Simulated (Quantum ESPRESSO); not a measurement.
# TiO (P-6m2) in Quantum ESPRESSO: further runs

One crystal, TiO, is run at these levels: PBEsol, LDA; tasks: band structure, single point, equation of state.

Program: Quantum ESPRESSO 7.5. These are calculated values, not measurements. Logs are shortened: lines on timing, memory, paths and dates and some standing lists are left out, and cuts for length are marked.

**1. The structure**

It takes space group P-6m2 (No. 187, hexagonal). The conventional cell has a = 3.031 Å, b = 3.031 Å, c = 3.238 Å, α = 90.00°, β = 90.00°, γ = 120.00°. Ti (site symmetry -6m2) is surrounded by 6 O at 2.38 Å. Around O (site symmetry -6m2) lie 6 Ti at 2.38 Å.

**2. Band structure, PBEsol**

pw.in

```
&CONTROL
  calculation = 'scf'
  prefix = 'pwscf'
  outdir = './tmp'
  pseudo_dir = './pseudo'
  tprnfor = .true.
  tstress = .true.
  disk_io = 'low'
/
&SYSTEM
  ibrav = 0
  celldm(1) = 8
  nat = 2
  ntyp = 2
  ecutwfc = 45
  ecutrho = 360
  nbnd = 15
  occupations = 'smearing'
  smearing = 'fd'
  degauss = 0.00367493
/
&ELECTRONS
  conv_thr = 4d-10
  electron_maxstep = 120
  mixing_beta = 0.5
/
ATOMIC_SPECIES
Ti    47.8670 ti_pbesol_v1.4.uspp.F.UPF
O     15.9990 o_pbesol_v1.2.uspp.F.UPF
CELL_PARAMETERS alat
  0.7159699854676   0.0000000000000   0.0000000000000
 -0.3579849927338   0.6200481957690   0.0000000000000
  0.0000000000000   0.0000000000000   0.7647957842126
ATOMIC_POSITIONS crystal
Ti     0.6666666667    0.3333333333    0.0000000000
O      0.0000000000    0.0000000000    0.5000000000
K_POINTS automatic
10 10 8 0 0 0
```

bands.in

```
&CONTROL
  calculation = 'bands'
  prefix = 'pwscf'
  outdir = './tmp'
  pseudo_dir = './pseudo'
  disk_io = 'low'
  verbosity = 'high'
/
&SYSTEM
  ibrav = 0
  celldm(1) = 8
  nat = 2
  ntyp = 2
  ecutwfc = 45
  ecutrho = 360
  nbnd = 15
  occupations = 'smearing'
  smearing = 'fd'
  degauss = 0.00367493
/
&ELECTRONS
  conv_thr = 1d-08
  electron_maxstep = 120
  mixing_beta = 0.5
  diago_full_acc = .true.
  startingwfc = 'random'
/
ATOMIC_SPECIES
Ti    47.8670 ti_pbesol_v1.4.uspp.F.UPF
O     15.9990 o_pbesol_v1.2.uspp.F.UPF
CELL_PARAMETERS alat
  0.7159699854676   0.0000000000000   0.0000000000000
 -0.3579849927338   0.6200481957690   0.0000000000000
  0.0000000000000   0.0000000000000   0.7647957842126
ATOMIC_POSITIONS crystal
Ti     0.6666666667    0.3333333333    0.0000000000
O      0.0000000000    0.0000000000    0.5000000000
K_POINTS crystal
60
 0.0000000000  0.0000000000  0.0000000000 1
 0.0714285714  0.0000000000  0.0000000000 1
 0.1428571429  0.0000000000  0.0000000000 1
 0.2142857143  0.0000000000  0.0000000000 1
 0.2857142857  0.0000000000  0.0000000000 1
 0.3571428571  0.0000000000  0.0000000000 1
 0.4285714286  0.0000000000  0.0000000000 1
 0.5000000000  0.0000000000  0.0000000000 1
 0.4444444444  0.1111111111  0.0000000000 1
 0.3888888889  0.2222222222  0.0000000000 1
 0.3333333333  0.3333333333  0.0000000000 1
 0.2916666667  0.2916666667  0.0000000000 1
 0.2500000000  0.2500000000  0.0000000000 1
 0.2083333333  0.2083333333  0.0000000000 1
 0.1666666667  0.1666666667  0.0000000000 1
 0.1250000000  0.1250000000  0.0000000000 1
 0.0833333333  0.0833333333  0.0000000000 1
 0.0416666667  0.0416666667  0.0000000000 1
 0.0000000000  0.0000000000  0.0000000000 1
 0.0000000000  0.0000000000  0.0833333333 1
 0.0000000000  0.0000000000  0.1666666667 1
 0.0000000000  0.0000000000  0.2500000000 1
 0.0000000000  0.0000000000  0.3333333333 1
 0.0000000000  0.0000000000  0.4166666667 1
 0.0000000000  0.0000000000  0.5000000000 1
 0.0714285714  0.0000000000  0.5000000000 1
 0.1428571429  0.0000000000  0.5000000000 1
 0.2142857143  0.0000000000  0.5000000000 1
 0.2857142857  0.0000000000  0.5000000000 1
 0.3571428571  0.0000000000  0.5000000000 1
 0.4285714286  0.0000000000  0.5000000000 1
 0.5000000000  0.0000000000  0.5000000000 1
 0.4583333333  0.0833333333  0.5000000000 1
 0.4166666667  0.1666666667  0.5000000000 1
 0.3750000000  0.2500000000  0.5000000000 1
 0.3333333333  0.3333333333  0.5000000000 1
 0.2962962963  0.2962962963  0.5000000000 1
 0.2592592593  0.2592592593  0.5000000000 1
 0.2222222222  0.2222222222  0.5000000000 1
 0.1851851852  0.1851851852  0.5000000000 1
 0.1481481481  0.1481481481  0.5000000000 1
 0.1111111111  0.1111111111  0.5000000000 1
 0.0740740741  0.0740740741  0.5000000000 1
 0.0370370370  0.0370370370  0.5000000000 1
 0.0000000000  0.0000000000  0.5000000000 1
 0.5000000000  0.0000000000  0.5000000000 1
 0.5000000000  0.0000000000  0.4166666667 1
 0.5000000000  0.0000000000  0.3333333333 1
 0.5000000000  0.0000000000  0.2500000000 1
 0.5000000000  0.0000000000  0.1666666667 1
 0.5000000000  0.0000000000  0.0833333333 1
 0.5000000000  0.0000000000  0.0000000000 1
 0.3333333333  0.3333333333  0.0000000000 1
 0.3333333333  0.3333333333  0.0714285714 1
 0.3333333333  0.3333333333  0.1428571429 1
 0.3333333333  0.3333333333  0.2142857143 1
 0.3333333333  0.3333333333  0.2857142857 1
 0.3333333333  0.3333333333  0.3571428571 1
 0.3333333333  0.3333333333  0.4285714286 1
 0.3333333333  0.3333333333  0.5000000000 1
```

Potentials or basis: GBRV 1.5 PBEsol.

On the command line:

```
> OMP_NUM_THREADS=1 mpirun -n 2 pw.x -nk 2 -in pw.in > pw.out
> OMP_NUM_THREADS=1 mpirun -n 2 pw.x -nk 2 -in bands.in > bands.out
```

pw.out:

```text
This program is part of the open-source Quantum ESPRESSO suite
     for quantum simulation of materials; please cite
         "P. Giannozzi et al., J. Phys.:Condens. Matter 21 395502 (2009);
         "P. Giannozzi et al., J. Phys.:Condens. Matter 29 465901 (2017);
         "P. Giannozzi et al., J. Chem. Phys. 152 154105 (2020);
     in publications or presentations arising from this work. More details at

     Message from routine setup:
     using ibrav=0 with symmetry is DISCOURAGED, use correct ibrav instead

     K-points division:     npool     =       2
     Subspace diagonalization in iterative solution of the eigenvalue problem:
     a serial algorithm will be used

     G-vector sticks info
     --------------------
     sticks:   dense  smooth     PW     G-vecs:    dense   smooth      PW
     Sum         817     421    121                20065     7071    1251

     Using Slab Decomposition

     bravais-lattice index     =            0
     lattice parameter (alat)  =       8.0000  a.u.
     unit-cell volume          =     173.8344 (a.u.)^3
     number of atoms/cell      =            2
     number of atomic types    =            2
     number of electrons       =        18.00
     number of Kohn-Sham states=           15
     kinetic-energy cutoff     =      45.0000  Ry
     charge density cutoff     =     360.0000  Ry
     scf convergence threshold =      4.0E-10
     mixing beta               =       0.5000
     number of iterations used =            8  plain     mixing
     Exchange-correlation= SLA  PW   PSX  PSC
                           (   1   4  10   8   0   0   0)

     celldm(1)=   8.000000  celldm(2)=   0.000000  celldm(3)=   0.000000
     celldm(4)=   0.000000  celldm(5)=   0.000000  celldm(6)=   0.000000

     crystal axes: (cart. coord. in units of alat)
               a(1) = (   0.715970   0.000000   0.000000 )
               a(2) = (  -0.357985   0.620048   0.000000 )
               a(3) = (   0.000000   0.000000   0.764796 )

     reciprocal axes: (cart. coord. in units 2 pi/alat)
               b(1) = (  1.396707  0.806389 -0.000000 )
               b(2) = (  0.000000  1.612778  0.000000 )
               b(3) = (  0.000000 -0.000000  1.307539 )

     PseudoPot. # 1 for Ti read from file:
     ti_pbesol_v1.4.uspp.F.UPF
     Pseudo is Ultrasoft + core correction, Zval = 12.0
     Generated by new atomic code, or converted to UPF format
     Using radial grid of  851 points,  6 beta functions with:
                l(1) =   0
                l(2) =   0
                l(3) =   1
                l(4) =   1
                l(5) =   2
                l(6) =   2
     Q(r) pseudized with  6 coefficients,  rinner =    1.000   1.000   1.000
                                                       1.000   1.000

     PseudoPot. # 2 for O  read from file:
     o_pbesol_v1.2.uspp.F.UPF
     Pseudo is Ultrasoft + core correction, Zval =  6.0
     Generated by new atomic code, or converted to UPF format
     Using radial grid of  737 points,  5 beta functions with:
                l(1) =   0
                l(2) =   0
                l(3) =   1
                l(4) =   1
                l(5) =   2
     Q(r) pseudized with  8 coefficients,  rinner =    0.900   0.900   0.900
                                                       0.900   0.900

     atomic species   valence    mass     pseudopotential
     Ti               12.00    47.86700     Ti( 1.00)
     O                 6.00    15.99900     O ( 1.00)

     12 Sym. Ops. (no inversion) found

   Cartesian axes

     site n.     atom                  positions (alat units)
         1        Ti     tau(   1) = (   0.3579850   0.2066827   0.0000000  )
         2        O      tau(   2) = (   0.0000000   0.0000000   0.3823979  )

     number of k points=    70  Fermi-Dirac smearing, width (Ry)=  0.0037
                       cart. coord. in units 2pi/alat
        k(    1) = (   0.0000000   0.0000000   0.0000000), wk =   0.0025000
        k(    2) = (   0.0000000   0.0000000   0.1634423), wk =   0.0050000
[... 51 lines left out ...]

          k = 0.0000 0.0000 0.1634 (   889 PWs)   bands (ev):

   -46.0720 -22.4902 -22.1360 -22.1360  -7.7698   6.5283   7.9040   7.9040
     9.9439  12.4465  12.4465  12.6466  13.2979  13.2979  23.1958

          k = 0.0000 0.0000 0.3269 (   889 PWs)   bands (ev):

   -46.0678 -22.5482 -22.1322 -22.1322  -7.5901   5.4334   7.9866   7.9866
    10.8320  12.0861  12.0861  13.3678  13.3678  13.7378  21.2996

          k = 0.0000 0.0000 0.4903 (   877 PWs)   bands (ev):

   -46.0635 -22.6056 -22.1283 -22.1283  -7.4033   4.6209   8.0667   8.0667
    11.5092  11.8607  11.8607  13.2973  13.2973  15.2599  19.1570
[... 93 lines left out ...]
   -46.0233 -22.4874 -22.4498 -22.2049  -7.1079   5.3332   6.2693   7.5161
    10.5665  12.5203  13.2577  13.4943  13.8548  16.8135  20.9010

          k = 0.0000 0.6451 0.4903 (   882 PWs)   bands (ev):

   -46.0194 -22.5331 -22.4396 -22.2001  -7.0804   5.4760   6.0007   7.3017
    10.7708  12.5765  13.4292  13.5144  13.9600  17.4234  21.0550

          k = 0.0000 0.6451-0.6538 (   888 PWs)   bands (ev):

   -46.0178 -22.5521 -22.4353 -22.1981  -7.0692   5.5359   5.8926   7.2179
    10.8474  12.6412  13.4001  13.6080  14.0130  17.6236  21.2115

          k = 0.0000-0.8064 0.0000 (   880 PWs)   bands (ev):

   -46.0240 -22.4995 -22.4158 -22.2193  -7.0699   4.9063   6.6725   7.8481
    10.0714  12.8049  13.1866  13.5292  13.8821  16.0515  20.1614

          k = 0.0000-0.8064 0.1634 (   890 PWs)   bands (ev):

   -46.0224 -22.4948 -22.4347 -22.2173  -7.0651   4.9754   6.5561   7.7287
    10.2220  12.8077  12.9804  13.7311  13.8983  16.4415  20.1061

          k = 0.0000-0.8064 0.3269 (   898 PWs)   bands (ev):

   -46.0186 -22.4846 -22.4789 -22.2125  -7.0539   5.1508   6.2852   7.4658
    10.5345  12.5306  13.3819  13.7554  13.9421  17.1873  20.1263

          k = 0.0000-0.8064 0.4903 (   890 PWs)   bands (ev):

   -46.0147 -22.5253 -22.4718 -22.2076  -7.0436   5.3819   5.9683   7.2306
    10.7958  12.5773  13.6476  13.7417  14.0125  17.6247  20.6176

          k = 0.0000-0.8064-0.6538 (   892 PWs)   bands (ev):

   -46.0131 -22.5439 -22.4671 -22.2056  -7.0396   5.6280   5.6860   7.1396
    10.9028  12.6494  13.5893  13.8532  14.0770  17.7134  21.5972

          k = 0.1397 0.2419 0.0000 (   880 PWs)   bands (ev):

   -46.0605 -22.4525 -22.2341 -22.1622  -7.6436   6.8170   7.0675   7.8486
     9.8713  12.2494  12.9782  13.0220  13.3415  13.4657  23.8928

          k = 0.1397 0.2419 0.1634 (   881 PWs)   bands (ev):

   -46.0588 -22.4754 -22.2315 -22.1605  -7.5881   6.4922   6.9893   7.8456
    10.2271  12.2281  12.6747  12.9885  13.3303  14.0957  23.2543

          k = 0.1397 0.2419 0.3269 (   880 PWs)   bands (ev):

   -46.0546 -22.5302 -22.2254 -22.1563  -7.4518   5.6483   7.1544   7.8256
    10.7846  12.1027  12.4426  12.9569  13.5046  15.0567  21.5734
[... 173 lines left out ...]
   -46.0133 -22.4730 -22.4068 -22.3369  -6.9954   5.7700   6.1482   6.4310
    11.3189  12.6005  13.0390  13.2033  13.9534  18.8584  20.7984

          k = 0.4190 0.7258 0.4903 (   880 PWs)   bands (ev):

   -46.0095 -22.5168 -22.3969 -22.3296  -6.9993   5.6496   5.8714   6.6761
    11.3262  12.7578  13.2574  13.8139  13.9157  18.6124  20.6938

          k = 0.4190 0.7258-0.6538 (   878 PWs)   bands (ev):

   -46.0079 -22.5349 -22.3928 -22.3265  -7.0010   5.5845   5.7531   6.8164
    11.3374  12.7689  13.3787  13.9046  14.1135  18.4522  20.7299

     the Fermi energy is    11.6874 ev

!    total energy              =    -151.52043783 Ry
     estimated scf accuracy    <          2.9E-10 Ry
     smearing contrib. (-TS)   =      -0.00007199 Ry
     internal energy E=F+TS    =    -151.52036584 Ry

     The total energy is F=E-TS. E is the sum of the following terms:
     one-electron contribution =     -46.69625995 Ry
     hartree contribution      =      30.88818294 Ry
     xc contribution           =     -24.86381566 Ry
     ewald contribution        =    -110.84847317 Ry

     convergence has been achieved in   9 iterations

     negative rho (up, down):  5.226E-04 0.000E+00

     Forces acting on atoms (cartesian axes, Ry/au):

     atom    1 type  1   force =     0.00000000    0.00000000    0.00000000
     atom    2 type  2   force =     0.00000000    0.00000000    0.00000000

     Total force =     0.000000     Total SCF correction =     0.000000

     Computing stress (Cartesian axis) and pressure

     negative rho (up, down):  5.226E-04 0.000E+00
          total   stress  (Ry/bohr**3)                   (kbar)     P=     -403.97
  -0.00229471  -0.00000000  -0.00000000         -337.56       -0.00       -0.00
  -0.00000000  -0.00229471  -0.00000000           -0.00     -337.56       -0.00
   0.00000000   0.00000000  -0.00364900            0.00        0.00     -536.79

=------------------------------------------------------------------------------=
   JOB DONE.
=------------------------------------------------------------------------------=
```

Wall time 13 s (2 MPI ranks of Intel Xeon Platinum 8259CL at 2.50GHz (Skylake/Cascade Lake), shared host); peak memory 0.18 GiB.

What came out:

| Property | Result |
| --- | --- |
| Free energy | -2061.5406 eV |
| Pressure | -40.4 GPa |
| Band gap on the k mesh | none (metal or under the smearing width) |

Stress tensor (GPa, compression positive):
```
-33.76   0.00   0.00
  0.00 -33.76   0.00
  0.00   0.00 -53.68
```

Levels at the corners of the path, in eV from the Fermi level:
```tsv
point	band 7	band 8	band 9	band 10	band 11	band 12
Γ	-3.82	-3.82	-2.35	0.56	1.02	1.02
M	-5.01	-3.84	-1.62	1.12	1.50	1.84
K	-5.49	-4.99	-0.01	0.31	0.59	0.99
Γ	-3.82	-3.82	-2.35	0.56	1.02	1.02
A	-3.59	-3.59	0.08	0.11	0.11	1.55
L	-6.00	-4.55	-0.78	0.96	1.90	2.17
H	-5.92	-4.90	-0.29	1.09	1.73	2.19
A	-3.59	-3.59	0.08	0.11	0.11	1.55
L	-6.00	-4.55	-0.78	0.96	1.90	2.17
M	-5.01	-3.84	-1.62	1.12	1.50	1.84
K	-5.49	-4.99	-0.01	0.31	0.59	0.99
H	-5.92	-4.90	-0.29	1.09	1.73	2.19
```

Caveat: the pressure on the cell as given is tens of GPa; semilocal functionals often make such compounds metallic where correlation or magnetic order opens a gap, which also shifts bond lengths.

[end of part 1 of 2]
